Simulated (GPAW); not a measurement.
# TiNi (Pm-3m) in GPAW: a series of runs, part 3 of 3

GPAW 26.7.0. The steps go on from the part before.

## Step 5: Relaxation of cell and atoms, BLYP+D3(BJ), collinear spin, ferromagnetic start

run.py reads:

```python
from ase import Atoms
from ase.calculators.mixing import SumCalculator
from ase.filters import FrechetCellFilter
from ase.io import write
from ase.optimize import BFGS
from dftd3.ase import DFTD3
from gpaw import GPAW, PW, setup_paths

setup_paths.insert(0, '.')

atoms = Atoms(['Ni', 'Ti'],
              cell=[[2.98806613, 0.0, 0.0],
                    [0.0, 2.98806613, 0.0],
                    [0.0, 0.0, 2.98806613]],
              scaled_positions=[[0.0, 0.0, 0.0],
                                [0.5, 0.5, 0.5]],
              pbc=True)
atoms.set_initial_magnetic_moments([1.0, 1.0])

calc = GPAW(mode=PW(600),
            xc='BLYP',
            kpts={'size': (9, 9, 9), 'gamma': True},
            occupations={'name': 'fermi-dirac', 'width': 0.05},
            nbands=27,
            convergence={'density': 1e-05, 'forces': 0.0001},
            eigensolver='davidson',
            maxiter=150,
            txt='gpaw.txt')
atoms.calc = SumCalculator([calc, DFTD3(method='blyp', damping='d3bj')])
opt = BFGS(FrechetCellFilter(atoms), trajectory='relax.traj', logfile='-')
done = opt.run(fmax=0.01, steps=40)
calc.write('gs.gpw')
write('result.traj', atoms)
print('Converged:', done)
print('Cell:', atoms.cell.cellpar().round(4))
print('Volume:', round(atoms.get_volume(), 4))
print(atoms.get_scaled_positions().round(5))
```

Potentials or basis: PAW data sets generated in the run's folder for this functional, pw.

Started as:

```sh
gpaw-setup -f BLYP Ni Ti
OMP_NUM_THREADS=1 python run.py
```

The run converged. Its results:

* Free energy: -15.3019 eV
* Relaxed volume: 12.80 Å³/atom
* Relaxed cell: a = 2.947 Å, b = 2.947 Å, c = 2.947 Å, α = 90.00°, β = 90.00°, γ = 90.00°
* Space group after relaxing (to 0.05 Å): Pm-3m (No. 221)
* Energy gained by relaxing: 10.6 meV/atom
* Ionic steps: 4
* Pressure after relaxing: 0.0 GPa
* Band gap on the k mesh: none (metal or under the smearing width)
* Net moment: 0.00 μB per cell
* Dispersion energy per atom: -1.366 eV

The path:
```tsv
step	energy change (eV)	largest force (eV/Å)	pressure (GPa)	volume (Å³)
1	0.0000	0.0000	-6.92	26.68
2	-0.0113	0.0000	-5.01	26.35
3	-0.0209	0.0000	0.32	25.55
4	-0.0212	0.0000	-0.01	25.59
```

Final structure:
```
CELL_PARAMETERS angstrom
2.94695 0.00000 0.00000
0.00000 2.94695 0.00000
0.00000 0.00000 2.94695
ATOMIC_POSITIONS crystal
Ni 0.00000 0.00000 0.00000
Ti 0.50000 0.50000 0.50000
```

Levels at points of the mesh, in eV from the Fermi level:
Spin up:
```csv
k point,band 11,band 12,band 13,band 14,band 15,band 16,band 17,band 18
"(0.00, 0.00, 0.00)",-2.17,-2.17,-2.17,0.46,0.46,2.65,2.65,2.65
```
Spin down:
```tsv
k point	band 12	band 13	band 14	band 15	band 16	band 17
(0.00, 0.00, 0.00)	-2.17	-2.17	0.46	0.46	2.65	2.65
```

Caveat: each step starts from the last one's moments, so a moment once lost doesn't come back; the stock nickel data set gives pressures a few GPa off other programs; the real-space grid changes only in steps as the cell moves; pairwise dispersion overbinds metals, which lowers pressure and volume.

## Step 6: Single point, PBE, collinear spin, ferromagnetic start

run.py reads:

```python
from ase.dft.bandgap import bandgap
from ase.io import read, write
from ase.units import GPa
from gpaw import GPAW, PW

atoms = read('POSCAR')
atoms.set_initial_magnetic_moments([1.0, 1.0])

calc = GPAW(mode=PW(600),
            xc='PBE',
            kpts={'size': (9, 9, 9), 'gamma': True},
            occupations={'name': 'methfessel-paxton', 'order': 0, 'width': 0.011},
            nbands=27,
            convergence={'density': 1e-05, 'energy': 1e-05},
            maxiter=150,
            txt='gpaw.txt')
atoms.calc = calc
energy = atoms.get_potential_energy()
forces = atoms.get_forces()
stress = atoms.get_stress()
calc.write('gs.gpw')
write('result.traj', atoms)
print(f'Energy: {energy:.6f} eV')
print('Forces (eV/A):')
print(forces.round(4))
print('Stress (GPa):', (stress / GPa).round(3))
print('Moments:', calc.get_magnetic_moments().round(3))
print('Fermi level:', round(calc.get_fermi_level(), 4), 'eV')
print(f'Gap: {bandgap(calc)[0]:.4f} eV, direct: {bandgap(calc, direct=True)[0]:.4f} eV')
```

POSCAR reads:

```
TiNi
1.0
    2.9880661300      0.0000000000      0.0000000000
    0.0000000000      2.9880661300      0.0000000000
    0.0000000000      0.0000000000      2.9880661300
Ni Ti
1 1
Direct
    0.0000000000      0.0000000000      0.0000000000
    0.5000000000      0.5000000000      0.5000000000
```

Potentials or basis: GPAW PAW data sets (gpaw-data 1.2.1), pw.

Started as:

```sh
OMP_NUM_THREADS=1 python run.py
```

gpaw.txt:

```text
__  _  _
 | _ |_)|_||  |
 |__||  | ||/\| - 26.7.0

Input parameters:
  mode=PW(ecut=600.0),
  convergence={'density': 1e-05, 'energy': 1e-05},
  kpts=MonkhorstPack(size=(9, 9, 9), gamma=True),
  maxiter=150,
  nbands=27,
  occupations=Occupations(name='methfessel-paxton', order=0, width=0.011),
  xc=XC(name='PBE')

Diagonalizing LCAO Hamiltonian
Converting LCAO to pw mode
   .------.
  /|      |
 * |      |
 | |  Ti  |
 | .------.
 |/      /
 Ni-----*

Atoms  # Å, Bohr magnetons
|   | symbol |        x |        y |        z |    initial magnetic moments |
|---|--------|----------|----------|----------|-----------------------------|
| 0 |     Ni | 0.000000 | 0.000000 | 0.000000 | ( 0.0000,  0.0000,  1.0000) |
| 1 |     Ti | 1.494033 | 1.494033 | 1.494033 | ( 0.0000,  0.0000,  1.0000) |

Unit cell  # Å
| periodic |        x |        y |        z |  lengths |    angles |
|----------|----------|----------|----------|----------|-----------|
|      yes | 2.988066 | 0.000000 | 0.000000 | 2.988066 | 90.000000 |
|      yes | 0.000000 | 2.988066 | 0.000000 | 2.988066 | 90.000000 |
|      yes | 0.000000 | 0.000000 | 2.988066 | 2.988066 | 90.000000 |

Number of symmetries: 48
Symmetry operations  # r_c * U_cc + t_c -> r_c
|    | kind |            matrix            |
|----|------|------------------------------|
|  0 |  E   |  1, 0, 0,  0, 1, 0,  0, 0, 1 |
|  1 |  σ   |  1, 0, 0,  0, 1, 0,  0, 0,-1 |
|  2 |  σ   |  1, 0, 0,  0, 0, 1,  0, 1, 0 |
|  3 |  C4  |  1, 0, 0,  0, 0, 1,  0,-1, 0 |
|  4 |  C4  |  1, 0, 0,  0, 0,-1,  0, 1, 0 |
|  5 |  σ   |  1, 0, 0,  0, 0,-1,  0,-1, 0 |
|  6 |  σ   |  1, 0, 0,  0,-1, 0,  0, 0, 1 |
|  7 |  C2  |  1, 0, 0,  0,-1, 0,  0, 0,-1 |
|  8 |  σ   |  0, 1, 0,  1, 0, 0,  0, 0, 1 |
|  9 |  C2  |  0, 1, 0,  1, 0, 0,  0, 0,-1 |
| 10 |  C3  |  0, 1, 0,  0, 0, 1,  1, 0, 0 |
| 11 |  S6  |  0, 1, 0,  0, 0, 1, -1, 0, 0 |
| 12 |  S6  |  0, 1, 0,  0, 0,-1,  1, 0, 0 |
| 13 |  C3  |  0, 1, 0,  0, 0,-1, -1, 0, 0 |
| 14 |  C4  |  0, 1, 0, -1, 0, 0,  0, 0, 1 |
| 15 |  S4  |  0, 1, 0, -1, 0, 0,  0, 0,-1 |
| 16 |  C3  |  0, 0, 1,  1, 0, 0,  0, 1, 0 |
| 17 |  S6  |  0, 0, 1,  1, 0, 0,  0,-1, 0 |
| 18 |  σ   |  0, 0, 1,  0, 1, 0,  1, 0, 0 |
| 19 |  C4  |  0, 0, 1,  0, 1, 0, -1, 0, 0 |
| 20 |  C2  |  0, 0, 1,  0,-1, 0,  1, 0, 0 |
| 21 |  S4  |  0, 0, 1,  0,-1, 0, -1, 0, 0 |
[... 148 lines left out ...]
poisson solver:
  ecut: 4800.0  # eV

xc functional:
  name: PBE with 2 nearest neighbor stencil

convergence criteria:
- Maximum integral of absolute [dens]ity change: 1e-05 electrons / valence electron
- Maximum [total energy] change in last 3 cyles: 1e-05 eV / valence electron
- Maximum integral of absolute [eigenst]ate change: 4e-08 eV^2 / valence electron
maximum number of iterations: 150

SCF iterations
|iter     | |      energy | eigst |  dens |  magmom |
|---------|-|-------------|-------|-------|---------|
|iter:   1| |  -15.523782 | +0.04 |       |  +2.0044|
|iter:   2| |  -14.890139 | -2.33 | -0.91 |  +1.9278|
|iter:   3| |  -14.537348 | -2.42 | -1.03 |  +1.6752|
|iter:   4| |  -14.609276 | -2.83 | -1.30 |  +1.3385|
|iter:   5| |  -14.636262 | -3.23 | -1.43 |  +1.0617|
|iter:   6| |  -14.669315 | -3.05 | -1.75 |  +0.6751|
|iter:   7| |  -14.670405 | -4.40 | -2.20 |  +0.5568|
|iter:   8| |  -14.673628 | -4.36 | -2.43 |  +0.4494|
|iter:   9| |  -14.675187 | -4.20 | -2.37 |  +0.2790|
|iter:  10| |  -14.675161 | -4.69 | -2.42 |  +0.4019|
|iter:  11| |  -14.675528 | -5.07 | -2.77 |  +0.3581|
|iter:  12| |  -14.675508 | -6.89 | -3.47 |  +0.3661|
|iter:  13| |  -14.675542c| -6.15 | -3.30 |  +0.3547|
|iter:  14| |  -14.675547c| -7.28 | -3.77 |  +0.3488|
|iter:  15| |  -14.675547c| -7.84c| -4.49 |  +0.3495|
|iter:  16| |  -14.675547c| -8.01c| -5.20c|  +0.3495|

Converged in 16 steps
Energy contributions relative to reference atoms: (reference = -64592.012729)

Energy contributions:
  Kinetic:          12.487508
  Coulomb:         -11.075109
  Zero:              0.158863
  External:          0.000000
  Xc:              -16.246767
  Entropy:          -0.000086
  Spinorbit:         0.000000
  ----------------------------
  Free energy:     -14.675590
  Extrapolated:    -14.675547

dipole moment: (-6.155608, -6.155608, -6.155608)  # |e|*Ang

Total magnetic moment: (0.000000, 0.000000, 0.349516)

Local magnetic moments
|        x |        y |        z |
|----------|----------|----------|
| 0.000000 | 0.000000 | 0.145493 |  # Ni   0
| 0.000000 | 0.000000 | 0.129148 |  # Ti   1

Fermi level: 9.408
Eigenvalues  # (at kpt = [0.000, 0.000, 0.000])
| band index |      eig [eV] | occ [0-1] |      eig [eV] | occ [0-1] |
|------------|---------------|-----------|---------------|-----------|
|          0 |       -54.638 |     1.000 |       -54.483 |     1.000 |
|        ... |               |           |               |           |
|          5 |       -23.916 |     1.000 |       -23.774 |     1.000 |
|          6 |       -23.916 |     1.000 |       -23.774 |     1.000 |
|          7 |         1.484 |     1.000 |         1.576 |     1.000 |
|          8 |         5.396 |     1.000 |         5.565 |     1.000 |
|          9 |         5.396 |     1.000 |         5.565 |     1.000 |
|         10 |         7.367 |     1.000 |         7.456 |     1.000 |
[... 8 lines left out ...]
|         19 |        17.978 |     0.000 |        18.073 |     0.000 |
|         20 |        17.978 |     0.000 |        18.073 |     0.000 |
|        ... |               |           |               |           |
|         26 |        30.424 |     0.000 |        30.521 |     0.000 |

No gap
No difference between direct/indirect transitions

Forces  # eV/Ang
|        x |        y |       z |
|----------|----------|---------|
|  0.00000 |  0.00000 | 0.00000 |  # Ni   0
| -0.00000 | -0.00000 | 0.00000 |  # Ti   1

Stress tensor  # eV/Ang^3
|         x |         y |         z |
|-----------|-----------|-----------|
| -0.025490 |  0.000000 |  0.000000 |
|  0.000000 | -0.025490 |  0.000000 |
|  0.000000 |  0.000000 | -0.025490 |

# Writing to gs.gpw (mode='')
```

stdout:

```text
Energy: -14.675547 eV
Forces (eV/A):
[[ 0.  0.  0.]
 [-0. -0.  0.]]
Stress (GPa): [-4.084 -4.084 -4.084  0.     0.     0.   ]
Moments: [0.145 0.129]
Fermi level: 9.4084 eV
Gap: 0.0000 eV, direct: 0.0000 eV
```

Results:

```
Free energy            : -14.6756 eV
Pressure               : 4.1 GPa
Band gap on the k mesh : none (metal or under the smearing width)
Net moment             : 0.35 μB per cell
Site moments           : Ni +0.15; Ti +0.13 μB
```

Levels at points of the mesh, in eV from the Fermi level:
Spin up:
```
           k point  band 11  band 12  band 13  band 14  band 15  band 16  band 17  band 18
(0.00, 0.00, 0.00)    -2.04    -2.04    -2.04     0.38     0.38     2.55     2.55     2.55
```
Spin down:
```tsv
k point	band 11	band 12	band 13	band 14	band 15	band 16
(0.00, 0.00, 0.00)	-1.95	-1.95	-1.95	0.57	0.57	2.69
```

Caveat: the stock nickel data set gives pressures a few GPa off other programs.

## Step 7: The runs side by side

```csv
task,level,potentials or basis,cell,smearing,optimizer,fmax,max steps,convergence,eigensolver,gap on the mesh (eV),pressure (GPa),moment (μB),relaxed volume (Å³/atom)
relaxation of cell and atoms,RPBE+D4,"the program's PAW data sets (release 1.2.1) made for this functional, pw",relaxed,fermi-dirac 0.05 eV,LBFGS,0.02 eV/Å,40,density=1e-05 forces=0.0001,-,none,0.0,0.00,13.48
relaxation of cell and atoms,revPBE+D3(BJ),"the program's PAW data sets (release 1.2.1) made for this functional, pw",relaxed,fermi-dirac 0.05 eV,BFGS,0.02 eV/Å,40,density=1e-05 forces=0.0001,-,none,0.2,0.00,12.87
relaxation of cell and atoms,revPBE+D4,"the program's PAW data sets (release 1.2.1) made for this functional, pw",relaxed,fermi-dirac 0.05 eV,FIRE,0.05 eV/Å,100,density=1e-05 forces=0.0001,-,none,0.5,0.00,-
relaxation of cell and atoms,BLYP+D3(BJ),"PAW data sets generated in the run's folder for this functional, pw",relaxed,fermi-dirac 0.05 eV,BFGS,0.01 eV/Å,40,density=1e-05 forces=0.0001,davidson,none,0.0,0.00,12.80
single point,PBE,"GPAW PAW data sets (gpaw-data 1.2.1), pw",as given,gaussian 0.011 eV,-,-,-,-,-,none,4.1,0.35,-
```

Alike in all rows: spin collinear, ferromagnetic start; k mesh 9 × 9 × 9; cutoff (eV) 600.

Caveats: the stock nickel data set gives pressures a few GPa off other programs; each step starts from the last one's moments, so a moment once lost doesn't come back (some runs); the real-space grid changes only in steps as the cell moves (some runs); pairwise dispersion overbinds metals, which lowers pressure and volume (some runs).

Total energies depend on the potentials used, so only differences within one code and one set of settings carry meaning.
